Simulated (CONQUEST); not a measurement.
PbO (Litharge) in CONQUEST: convergence with k mesh

Input of the first run (k mesh 1 × 1 × 1); the others differ in this setting and in those tied to it:

The input Conquest_input:

```
IO.Title PbO
IO.Coordinates coords.dat
IO.FractionalAtomicCoords T
IO.Iprint 2
IO.Iprint_init 1
General.NumberOfSpecies 2
General.PseudopotentialType hamann
AtomMove.TypeOfRun static
AtomMove.FullStress T
Grid.GridCutoff 150
DM.SolutionMethod diagon
Diag.MPMesh T
Diag.GammaCentred T
Diag.MPMeshX 1
Diag.MPMeshY 1
Diag.MPMeshZ 1
Diag.kT 0.00183747
minE.SCTolerance 1e-6
SC.MaxIters 100
IO.AtomChargeOutput T
%block ChemicalSpeciesLabel
1 207.200 Pb
2 16.000 O
%endblock
```

File coords.dat:

```
    7.5400072373     0.0000000000     0.0000000000
    0.0000000000     7.5400072373     0.0000000000
    0.0000000000     0.0000000000     9.4675278844
4
  0.0152440000   0.5153020000   0.2344820000 1 T T T
  0.5045000000   0.9820830000   0.7291410000 1 T T T
  0.4955090000   0.4614320000   0.9884390000 2 T T T
  0.0085430000   0.9844060000   0.0622350000 2 T T T
```

Potentials or basis: PseudoDojo NC LDA, DZP, grid cutoff 150 Ha.

Launch:

```bash
$ OMP_NUM_THREADS=1 Conquest
```

The cell isn't the ideal one: atoms moved at random.

Hardware: 1 thread of AMD EPYC 9B45 (Zen 5), with other jobs on the host.

**Question.** The values tried are 1 × 1 × 1, 2 × 2 × 2, 3 × 3 × 3, 4 × 4 × 3, 5 × 5 × 4, 6 × 6 × 5, 7 × 7 × 6, 8 × 8 × 7, 10 × 10 × 8, loosest first. From which on does the largest force stay within 0.005 eV/Å of the tightest run that finished?

**Answer.** From 5 × 5 × 4 on.

```csv
k mesh,"energy less the tightest run, at zero smearing (meV/atom)",pressure (GPa),largest force (eV/Å),gap on the mesh (eV),SCF cycles,CPU time (s),peak memory (GiB)
1 × 1 × 1,785.57,7.81,3.417,2.028,10,20,0.83
2 × 2 × 2,-10.46,-1.26,2.751,0.660,10,21,0.84
3 × 3 × 3,-5.10,-1.10,2.954,1.789,9,22,0.84
4 × 4 × 3,2.19,-0.95,2.992,0.691,9,25,0.84
5 × 5 × 4,-0.20,-0.98,2.966,1.121,9,29,0.84
6 × 6 × 5,0.10,-0.99,2.971,0.585,9,38,0.83
7 × 7 × 6,-0.08,-0.99,2.969,0.904,9,59,0.84
8 × 8 × 7,0.03,-0.99,2.971,0.606,9,63,0.83
10 × 10 × 8,0.00,-0.99,2.970,0.601,9,99,0.83
```

Against the tightest run, the energy stays within 1 meV/atom from 5 × 5 × 4 on; the pressure stays within 0.1 GPa from 4 × 4 × 3 on; the gap on the mesh stays within 0.01 eV from 8 × 8 × 7 on. Meshes of other sizes hit other points, so gaps and Fermi surfaces needn't settle smoothly. The tightest run that finished is the yardstick and may itself not be fully converged.

Caveat, for the tightest run too: spin-orbit coupling is left out, which as a rule narrows the gap of such compounds by several tenths of an eV; the basis of atomic orbitals isn't converged, which shifts pressures, moduli and gaps.
